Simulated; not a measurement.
TiAl$_{3}$: energy along a strain

TiAl$_{3}$, Pm-3m, a = 3.948 Å. This isn't the usual stable structure of the compound. The program: PBEsol, PAW, 420 eV, Γ-centred 12×12×12 mesh on 4 atoms, Gaussian smearing 0.15 eV; no spin polarisation. Cell vectors (Å): 3.948 0.000 0.000; 0.000 3.948 0.000; 0.000 0.000 3.948. The cell is strained by x per cent times the pattern (0 1 0 0 0 0) in the order xx yy zz yz xz xy (engineering shears), with fractional coordinates held. y is the free energy over the start, V0 = 15.388 Å³/atom. Points with a strain past 8.5 % were computed too (5) and aren't used here.

```
x (%) y (meV/atom)
-7.50         61.30
-3.75             ?
 0.00          0.00
 3.75         12.00
 7.50         44.37
```

Fit y = c2 x² + c3 x³ to the other rows, get the stiffness along the pattern, and predict the missing energy.

Least squares on the rows shown. y = 0.93897 x² − 0.020087 x³. The clamped-ion stiffness p·C·p = 2 × 9.390 eV × 160.2 / 15.388 Å³ = 196 GPa, which is C22 in these axes (C11 of the cubic crystal). At x = -3.75 the fit asked for gives 14.26 meV/atom. The run gave 14.31 meV/atom, so the fit is 0.05 meV/atom too low, within the rms miss on the fitted rows (0.09 meV/atom).

Cost: 10 runs of about 0.81 core-minutes in all, on Intel Xeon 6975P-C (Granite Rapids) (shared hosts).